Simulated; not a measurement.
Crystal: Al2O3.

```
CELL_PARAMETERS angstrom
2.39880 1.38495 4.46271
-2.39880 1.38495 4.46271
0.00000 -2.76990 4.46271
ATOMIC_POSITIONS crystal
Al 0.69320 0.69320 0.69320
Al 0.30680 0.30680 0.30680
Al 0.50000 0.50000 0.50000
Al 0.00000 0.00000 0.00000
O 0.10797 0.39604 0.72036
O 0.27964 0.89203 0.60396
O 0.60396 0.27964 0.89203
O 0.39604 0.72036 0.10797
O 0.72036 0.10797 0.39604
O 0.89203 0.60396 0.27964
```

Measurements of this composition are mostly on another form, of space group No. 167.

Base run:

| Quantity | Value |
| --- | --- |
| Program | unnamed code |
| Functional | r2SCAN |
| Potentials or basis | built-in PAW |
| Cutoff | 500 eV |
| Density cutoff | 2000 eV |
| k mesh | 6 × 6 × 6 |
| Occupations | fixed |
| Spin | no spin polarisation |

Its results: band gap on the k mesh 6.94 eV, indirect (least direct gap 6.95 eV); pressure 0.8 GPa; largest force 0.043 eV/Å.

Task: The run is repeated on the same cell with these changes: functional from r2SCAN to LDA; cutoff from 500 eV to 420 eV; density cutoff from 2000 eV to 1680 eV; level from r2scan to lda. What comes out?

Result: Band gap on the k mesh 5.98 eV, indirect (least direct gap 6.00 eV); pressure -3.9 GPa; largest force 0.070 eV/Å.

Caveats: the PAW data sets come from PBE, with cores solved anew for the run's functional, which leaves a small shift of forces and pressure.

Not every run made on this cell is shown here.

Wall-clock times with 10 atoms in the input: LDA band structure, 2.6 s; r2SCAN band structure, 6.7 s. They ran on 2 threads of AMD EPYC 7R13 (Zen 3). Launch command: `dft run input.yaml --threads 2 --pin off --max-ram 20275MiB --backend cpu --events-out ev --progress --plain --runs-dir out`. Each time covers all that its run computed. The hosts were shared, so the times are rough. The program was a development build.
